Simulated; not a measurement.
# MgZnO2 (R-3m) in the unnamed code: settings compared

The runs below take MgZnO2 through band structure, with HSE06, PBE0.

All numbers are computed with the unnamed code; they aren't measurements. Logs are shortened: lines on timing, memory, paths and dates and some standing lists are left out, and cuts for length are marked.

## 1. Starting point

It takes space group R-3m (No. 166, trigonal). The conventional cell has a = 3.044 Å, b = 3.044 Å, c = 14.839 Å, α = 90.00°, β = 90.00°, γ = 120.00°. Zn (site symmetry -3m) is surrounded by 6 O at 2.17 Å. Around Mg (site symmetry -3m) lie 6 O at 2.12 Å. O (site symmetry 3m) is surrounded by 3 Mg at 2.12 Å and 3 Zn at 2.17 Å.

The cell comes from a database or a generator and needn't be the stable form of this composition.

## 2. Band structure, HSE06

File input:

```
crystal:
  lattice:
    - [1.5218139929, 0.8786197184, 4.9464700837]
    - [-1.5218139929, 0.8786197184, 4.9464700837]
    - [0.0, -1.7572394369, 4.9464700837]
  atoms:
    - { symbol: Zn, position: [0.5, 0.5, 0.5] }
    - { symbol: Mg, position: [0.0, 0.0, 0.0] }
    - { symbol: O, position: [0.747087, 0.747087, 0.747087] }
    - { symbol: O, position: [0.252913, 0.252913, 0.252913] }
hamiltonian:
  xc: hse06
  pseudopotentials: { kind: paw }
kpoints:
  mp_grid: { grid: [8, 8, 8] }
  band_path:
    path:
      - [[0.0, 0.0, 0.0], [0.5, 0.0, 0.0], [0.5, 0.1877005693, -0.1877005693]]
      - [[0.8122994307, 0.5, 0.1877005693], [0.5, 0.5, 0.5], [0.0, 0.0, 0.0], [0.3438502846, 0.0, -0.3438502846]]
      - [[0.6561497154, 0.3438502846, 0.0], [0.5, 0.5, 0.0], [0.6561497154, 0.6561497154, 0.1877005693], [0.5, 0.5, 0.5]]
      - [[0.5, 0.0, 0.0], [0.8122994307, 0.3438502846, 0.3438502846]]
    npoints: 4
scf:
  occupations: { method: fermi_dirac, width: 0.05 }
  n_extra_bands: 10
output:
  forces: true
  stress: true
  eigenvalues: true
  fatbands: false
```

Potentials or basis: unnamed-code PAW.

The program printed:

```text
Warning: output.stress: scf.convergence.dr2_threshold = 1e-7 eV (the SCF's general default) is looser than the 4e-10 eV advised for a printed stress (1e-10 eV for each atom of the cell: 4). What an SCF threshold leaves in a stress goes as its square root, and in the free energy as the threshold itself, and one threshold admits the most on a small cell: of the crystals measured, under no hybrid functional and no lock of the moments, on runs that ended without the residual-converged pass, on stresses that held no estimate of that error, the worst erred by over 100 MPa in a component at 1e-7 eV an atom and by under 5 at 1e-10. Set scf.convergence.dr2_threshold to 4e-10 eV or tighter. The threshold is an SCF's pass mark: one that does not reach it within its budget of iterations ends unconverged, or closes short of it on a stop that the run arms, and scf.convergence.dr2_threshold's page says what that costs each kind of run
Warning: output.stress: scf.exx.energy_threshold = 1e-6 eV is looser than the 4e-8 eV advised for a stress under a hybrid functional (1e-8 eV for each atom of the cell: 4). Every SCF of the exchange loop can meet its threshold on dr2 while the loop round them stops early: no threshold on dr2 bounds what that leaves in the stress. Set scf.exx.energy_threshold to 4e-8 eV or tighter. The threshold is the loop's pass mark: a loop that does not reach it within its budget of cycles ends unconverged, and scf.exx.energy_threshold's page has the law
basis.fft_grid_basis auto: the FFT boxes are laid along the combinations [[1, 0, -1], [0, 1, -1], [0, 0, 1]] of the cell's own vectors, 3.044, 3.044 and 5.249 Å long. The dense box has 24×24×36 points. Along the cell's own vectors, as sized, it would have 36×36×36, 2.25 times as many. Of the 12 symmetry operations that the crystal satisfies within crystal.symmetry.tolerance (time reversal apart; of a slab, those that keep its plane) the dense box along the cell's own vectors carries 12, and the one as laid loses 8 of those. basis.fft_grid_basis: typed keeps the cell's own vectors: state it where this run's energies or levels are differenced outside the engine with another run's, or held beside a run that keeps those vectors.
scf.n_extra_bands = 10 over 17 filled bands (N_el = 34.0): the run solves 27 bands
GPUs: using 1 of 1 available (devices: 1).
Engine: dft, x86_64-unknown-linux-gnu
Pseudopotentials: kind: paw
Pseudopotential: Zn, paw, valence charge 12, recommended cutoff 420 eV (normal), Zn.paw
Pseudopotential: Mg, paw, valence charge 10, recommended cutoff 420 eV (normal), Mg.paw
Pseudopotential: O, paw, valence charge 6, recommended cutoff 420 eV (normal), O.paw
Functional definition: HSE06
  parameter a = 0.25
  parameter omega = 0.11/bohr
  exchange = pbe_x - a*pbe_x_sr(omega) + a*exact_x_sr(omega)
  correlation = pbe_c
device memory: the entry about to start is reckoned to put 1.2 GiB on a device that reports 70.6 GiB free (of which the cap on the GPU budget leaves the run 18.0 GiB)
GPU FFT provider: cuFFT
GPU libraries: cuBLAS 13.8.2, cuFFT 12.4.0, cuSOLVER 12.3.4
Crystal: 4 atoms, lattice volume = 39.683 Å³
Basis set: ecut = 420 eV, 779 PW (Γ), FFT grids on a1−a3, a2−a3, a3, exchange–correlation on 48×48×72 points (8 copies of the dense FFT grid, shifted against one another)
Bands: 27, of which v1, the nominal top of the filled ones, is band 17 counted from 1 (16 counted from 0)
Symmetry: 12 space group operations
Space group: R-3m (ITA 166), of the structure as read, at distance tolerance 3.4e-5 Å
k-points: 65 of 512
Non-local potential: Zn, projectors of the file, l = 0: 2, l = 1: 2, l = 2: 3, l = 3: 1
Non-local potential: Mg, projectors of the file, l = 0: 3, l = 1: 2, l = 2: 1
Non-local potential: O, projectors of the file, l = 0: 2, l = 1: 2, l = 2: 1
PAW form: soft (Blöchl's): semilocal exchange-correlation on the pseudo side does not see the compensation charge
PAW frozen core: Zn, regenerated for the run's functional, and the local potential with it (the file was generated under x = pbe(κ = 0.804, μ = 0.2195149727645171), c = pbe(β = 0.06672455060314922))
PAW frozen core: Mg, regenerated for the run's functional, and the local potential with it (the file was generated under x = pbe(κ = 0.804, μ = 0.2195149727645171), c = pbe(β = 0.06672455060314922))
PAW frozen core: O, regenerated for the run's functional, and the local potential with it (the file was generated under x = pbe(κ = 0.804, μ = 0.2195149727645171), c = pbe(β = 0.06672455060314922))
PAW one-centre angular grid: Zn, 590 points (default); XC on 64 Gauss nodes
PAW one-centre angular grid: Mg, 110 points (default); XC on 96 Gauss nodes
PAW one-centre angular grid: O, 110 points (default); XC on 96 Gauss nodes
Initial density: superposition of atomic densities (neutral atoms: chi_scale 0, normalization atom), corrected by the library's trained network
Initial wavefunctions: pseudopotential atomic-orbital guess
GPU buffer pool allocated for 20736 grid points (all kernels)
GPU transforms: local potential and band sums: pruned to the plane-wave sphere, on 24×24×36
Functional: x = pbe(κ = 0.804, μ = 0.2195149727645171), c = pbe(β = 0.06672455060314922), warm-up for x = pbe(κ = 0.804, μ = 0.2195149727645171) + 0.25 (exact − pbe) at short range (hse, ω = 0.20786987370883472 Å⁻¹), c = pbe(β = 0.06672455060314922); HSE06 as pw.x's `hse` composes it (authors' and Libxc's form: `xc: wpbeh`)
SCF iter   1: F=—  HF=-6380.699632 eV  |F-HF|=—  |Δ(HF+E_count)|=         —  Δρ=1.57e-3  dr2=6.46e-4  ethr=1.77e-3  ⟨swp⟩=9.6  Hψ=8387  notcnv=0
[... 32 lines left out ...]
Frozen-core exchange: fock
SCF iter   1: F=—  HF=-6380.763288 eV  |F-HF|=—  |Δ(HF+E_count)|=         —  Δρ=1.26e-4  dr2=4.51e-6  ethr=1.19e-6  ⟨swp⟩=2.7  Hψ=3567  notcnv=0
preconditioner: auto → none  [insulator: Δε(μ)=4.129 eV  Ē_g=21.055 eV  σ=0.050 eV  W_gap=1.00  n_scr=16 (ndim 8)  ℏωp=30.1 eV  f_vac=0.000  D(μ)=0.00/eV (n_scr^D=0)]
SCF iter   2: F=—  HF=-6380.763288 eV  |F-HF|=—  |Δ(HF+E_count)|=   1.80e-7  Δρ=2.16e-5  dr2=2.48e-7  ethr=9.58e-9  ⟨swp⟩=4.0  Hψ=4033  notcnv=0
SCF iter   3: F=—  HF=-6380.763289 eV  |F-HF|=—  |Δ(HF+E_count)|=   9.06e-7  Δρ=9.01e-6  dr2=5.25e-8  ethr=3.17e-10  ⟨swp⟩=4.3  Hψ=4457  notcnv=0  defer=3
SCF iter   4: F=—  HF=-6380.763289 eV  |F-HF|=—  |Δ(HF+E_count)|=   2.72e-8  Δρ=3.57e-6  dr2=6.67e-9  ethr=1.24e-10  ⟨swp⟩=3.0  Hψ=4287  notcnv=0
SCF iter   5: F=-6380.763289 eV  HF=-6380.763289 eV  |F-HF|=1.33e-9  |Δ(HF+E_count)|=   1.22e-8  Δρ=1.96e-6  dr2=1.43e-9  ethr=1.36e-11  ⟨swp⟩=3.7  Hψ=3629  notcnv=0  defer=13
SCF 3 converged in 5 iterations: F = -6380.763289 eV  dr2 = 1.43e-9
  Residual-converged pass: ⟨swp⟩=3.1  Hψ=3965  notcnv=0  max |occ|·‖R‖ = 6.2e-7 eV (tolerance 6.3e-7 eV)  dr2=1.42e-9  dr2_onsite=3.68e-10  max |Δocc| = 0.0e0
hybrid outer 2: dexx = +8.660e-7 eV, tail = 2.66e-8 eV, Δε = 4.86e-3 eV (about 1.25e-4 eV left of the loop's levels), ΔF = 7.43e-3 eV/Å (tail 1.43e-3)
GPU FFT provider: cuFFT
GPU libraries: cuBLAS 13.8.2, cuFFT 12.4.0, cuSOLVER 12.3.4
GPU buffer pool allocated for 20736 grid points (all kernels)
GPU transforms: local potential and band sums: pruned to the plane-wave sphere, on 24×24×36
Exchange kernel: α = 0.2500, screened, ω = 0.2079 Å⁻¹, Wigner–Seitz truncation, v(0) = 1046.8092 eV·Å³, q-mesh 8×8×8, nearest image of the exchange supercell L = 24.35 Å, pair-density grid 18×18×36, without the augmentation charges, whose exchange is taken in its separable form by FFT convolution over the k-point mesh (the finest that the files' search goes to), smooth part of the exact exchange by density-matrix convolution in up to 7.24 GiB of GPU memory as planned if the GPU has room (build and FFT work areas not counted)
Frozen-core exchange: fock
SCF iter   1: F=—  HF=-6380.763289 eV  |F-HF|=—  |Δ(HF+E_count)|=         —  Δρ=2.94e-6  dr2=2.52e-9  ethr=3.92e-10  ⟨swp⟩=4.5  Hψ=3814  notcnv=0
SCF iter   2: F=-6380.763289 eV  HF=-6380.763289 eV  |F-HF|=1.64e-11  |Δ(HF+E_count)|=  6.30e-10  Δρ=1.01e-6  dr2=2.17e-10  ethr=7.33e-12  ⟨swp⟩=4.0  Hψ=3914  notcnv=0
SCF 4 converged in 2 iterations: F = -6380.763289 eV  dr2 = 2.17e-10
  Residual-converged pass: ⟨swp⟩=3.0  Hψ=2965  notcnv=0  max |occ|·‖R‖ = 1.2e-6 eV (tolerance 1.2e-6 eV)  dr2=2.18e-10  dr2_onsite=2.04e-10  max |Δocc| = 0.0e0
hybrid outer 3: dexx = +3.437e-10 eV, tail = 8.43e-10 eV, Δε = 6.93e-5 eV (about 2.08e-5 eV left of the loop's levels), ΔF = 1.13e-4 eV/Å (tail 8.66e-5)
device memory: the entry about to start is reckoned to put 0.5 GiB on a device that reports 70.1 GiB free (of which the cap on the GPU budget leaves the run 18.0 GiB)
NSCF: frozen V_eff on 40 k-points, pencils in batches of 32, up to order 120
hybrid SCF converged: 3 outer / 14 inner (+2 warm-up), last move |dexx| = 3.44e-10 eV, tail = 8.43e-10 eV
Stability not checked: this state was not tested for a lower state beside it, because the functional holds exact exchange (a hybrid, or Hartree-Fock), whose exchange loop this test does not read (fock_operator; see scf.lower_state_search)
Free energy (F): -6380.763289 eV
Frozen-core exchange: fock
Harris-Foulkes:  -6380.763289 eV  (|F-HF|=1.64e-11)
Internal energy: -6380.763289 eV  (E = F + TS)
E sigma→0 (E₀):  -6380.763289 eV
Fermi energy:    9.414834 eV
--- Per-component energies (eV) ---
  E_band       = -314.513036
  E_kinetic    = 561.780639
  E_local      = -3379.046022  (includes V_loc(G=0)·N_el)
  E_nonlocal   = 813.466815
  E_hartree    = 1286.220446
  E_xc         = -251.324490
  E_vxc        = -222.423286  (∫ρ·V_xc dr)
  E_exx        = -132.661915  (= α·E_x^exact, valence–valence)
  E_paw        = -2376.545601  (= ΣΔE_a)
  E_vpaw       = -395.412234  (= ΣTr[D̂ρ^β])
  E_aug_tail   = 0.004440  (compensation charges beyond the density's cutoff)
  E_ewald      = -2903.210066
  E_core_change = 0.552466  (= ΣΔE_core)
  E_smearing   = -0.000000  (= −TS)
  E_closure    = 0.000001  (closes the sum)
  Σ components = -6380.763289   (vs F -6380.763289, Δ=0.00e0)
--- Forces (eV/Å), atoms counted from 1 ---
  atom   1  Zn     0.00000000    -0.00000000    -0.00000000
  atom   2  Mg     0.00000000    -0.00000000    -0.00000000
  atom   3  O      0.00000000    -0.00000000     0.20748686
  atom   4  O     -0.00000000     0.00000000    -0.20748686
  max |Σ_I F_I| component: 5.55e-17 eV/Å
--- Stress (GPa, compression-positive) ---
       -6.930847       0.000000      -0.000000
        0.000000      -6.930847      -0.000000
       -0.000000      -0.000000      -6.658141
  P = ⅓ Tr σ = -6.8399 GPa (-68.399 kbar)
--- Band table (eV; the first three rows and the last of 65) ---
  k-point 0: bands = ["-69.8287", "-34.7494", "-34.7112", "-34.7112", "-11.8440", "-10.5317", "0.6041", "1.2479", "1.2479", "1.7904", "1.7904", "2.8908", "6.7680", "6.7680", "6.7807", "6.9257", "6.9257", "11.4191", "15.5637", "20.6346", "23.4579", "23.4579", "25.6290", "25.6290", "25.6294", "27.8867", "29.3073"]
  k-point 1: bands = ["-69.8281", "-34.7479", "-34.7187", "-34.7128", "-11.6923", "-10.4945", "0.7819", "1.2446", "1.2919", "1.7411", "1.7762", "2.9479", "5.8403", "6.1391", "6.6270", "6.8553", "6.9830", "12.3995", "16.3496", "20.4037", "22.0502", "23.6814", "23.7004", "25.7438", "25.7788", "28.1323", "30.0486"]
  k-point 2: bands = ["-69.8266", "-34.7443", "-34.7368", "-34.7169", "-11.2962", "-10.4082", "1.0077", "1.3491", "1.4084", "1.5568", "1.8042", "3.1598", "4.6053", "4.8299", "6.2592", "6.7196", "6.7878", "14.1320", "17.8726", "19.5342", "20.6987", "21.8245", "23.9694", "24.4308", "26.1292", "26.5802", "29.2220"]
  k-point 64: bands = ["-69.8287", "-34.7496", "-34.7112", "-34.7112", "-11.2706", "-11.2118", "1.1711", "1.2670", "1.2670", "1.7932", "1.7932", "4.0252", "4.1551", "6.3755", "6.3755", "7.2902", "7.2902", "13.8196", "14.7725", "21.4327", "21.5041", "23.9100", "23.9100", "26.3524", "26.3524", "28.0311", "28.0311"]
```

Run time: 2.4 min. Hardware: 1 × NVIDIA H100 80GB HBM3 with 2 threads of AMD EPYC 7R13 (Zen 3), shared host; peak memory 4.5 GiB.

Results:

* Free energy: -6380.7633 eV
* Pressure: -6.8 GPa
* Largest force: 0.207 eV/Å
* Band gap on the k mesh: 4.13 eV, indirect (least direct gap 4.49 eV)
* Band gap along the path: 4.13 eV, indirect (least direct gap 4.49 eV)

Forces in eV/Å, atoms in the order of the input:
```
Zn   0.000  0.000  0.000
Mg   0.000  0.000  0.000
O    0.000  0.000  0.207
O    0.000  0.000 -0.207
```

Levels at the corners of the path, in eV from the valence-band top:
```tsv
point	band 13	band 14	band 15	band 16	band 17	band 18	band 19	band 20	band 21	band 22
Γ	-0.52	-0.52	-0.51	-0.36	-0.36	4.13	8.27	13.34	16.17	16.17
L	-3.67	-2.57	-1.58	-1.41	-0.73	9.00	9.89	12.50	12.72	13.57
B1	-3.74	-2.73	-2.70	-1.02	-0.83	9.44	11.00	11.13	13.27	13.79
B	-3.74	-2.73	-2.70	-1.02	-0.83	9.44	11.00	11.13	13.27	13.79
Z	-3.14	-0.91	-0.91	0.00	0.00	6.53	7.48	14.14	14.21	16.62
Γ	-0.52	-0.52	-0.51	-0.36	-0.36	4.13	8.27	13.34	16.17	16.17
X	-3.58	-3.18	-2.50	-1.03	-0.85	9.53	11.02	11.18	13.27	13.64
Q	-3.58	-3.18	-2.50	-1.03	-0.85	9.53	11.02	11.18	13.27	13.64
F	-4.26	-1.98	-1.95	-0.29	-0.20	8.12	8.21	11.83	13.65	13.73
P1	-4.24	-1.99	-1.90	-0.58	-0.38	8.29	8.69	11.98	13.34	13.83
Z	-3.14	-0.91	-0.91	0.00	0.00	6.53	7.48	14.14	14.21	16.62
L	-3.67	-2.57	-1.58	-1.41	-0.73	9.00	9.89	12.50	12.72	13.57
P	-4.24	-1.99	-1.90	-0.58	-0.38	8.29	8.69	11.98	13.34	13.83
```

Caveat: the pressure holds a Pulay correction of +0.6 GPa for the finite cutoff; the PAW data sets come from PBE, with cores solved anew for the run's functional, which leaves a small shift of forces and pressure; the thresholds are loose for stress.

## 3. Band structure, PBE0

Edit input of step 2 so:

```diff
@@ -11,3 +11,3 @@
 hamiltonian:
-  xc: hse06
+  xc: pbe0
   pseudopotentials: { kind: paw }
```

Potentials or basis: unnamed-code PAW.

Run time: 2.8 min. Hardware: 1 × NVIDIA H100 80GB HBM3 with 2 threads of AMD EPYC 7R13 (Zen 3), shared host; peak memory 4.7 GiB.

It converged, with:

| Item | Value |
| --- | --- |
| Free energy | -6381.1762 eV |
| Pressure | -6.9 GPa |
| Largest force | 0.217 eV/Å |
| Band gap on the k mesh | 4.84 eV, indirect (least direct gap 5.21 eV) |
| Band gap along the path | 4.84 eV, indirect (least direct gap 5.21 eV) |

Forces in eV/Å, atoms in the order of the input:
```
Zn   0.000  0.000  0.000
Mg   0.000  0.000  0.000
O    0.000  0.000  0.217
O    0.000  0.000 -0.217
```

Stress tensor (GPa, compression positive):
```
-6.98  0.00  0.00
 0.00 -6.98  0.00
 0.00  0.00 -6.73
```

Levels at the corners of the path, in eV from the valence-band top:
```csv
point,band 13,band 14,band 15,band 16,band 17,band 18,band 19,band 20,band 21,band 22
Γ,-0.52,-0.52,-0.50,-0.37,-0.37,4.84,9.02,14.13,16.94,16.94
L,-3.70,-2.59,-1.60,-1.42,-0.74,9.77,10.65,13.27,13.49,14.35
B1,-3.77,-2.75,-2.72,-1.03,-0.84,10.20,11.77,11.90,14.04,14.57
B,-3.77,-2.75,-2.72,-1.03,-0.84,10.20,11.77,11.90,14.04,14.57
Z,-3.16,-0.92,-0.92,0.00,0.00,7.29,8.23,14.91,14.98,17.39
Γ,-0.52,-0.52,-0.50,-0.37,-0.37,4.84,9.02,14.13,16.94,16.94
X,-3.60,-3.20,-2.52,-1.04,-0.86,10.29,11.78,11.95,14.04,14.41
Q,-3.60,-3.20,-2.52,-1.04,-0.86,10.29,11.78,11.95,14.04,14.41
F,-4.29,-2.00,-1.96,-0.29,-0.20,8.88,8.95,12.59,14.43,14.51
P1,-4.27,-2.00,-1.91,-0.59,-0.38,9.04,9.44,12.74,14.12,14.61
Z,-3.16,-0.92,-0.92,0.00,0.00,7.29,8.23,14.91,14.98,17.39
L,-3.70,-2.59,-1.60,-1.42,-0.74,9.77,10.65,13.27,13.49,14.35
P,-4.27,-2.00,-1.91,-0.59,-0.38,9.04,9.44,12.74,14.12,14.61
```

Caveat: the pressure holds a Pulay correction of +0.6 GPa for the finite cutoff; the PAW data sets come from PBE, with cores solved anew for the run's functional, which leaves a small shift of forces and pressure; the thresholds are loose for stress.
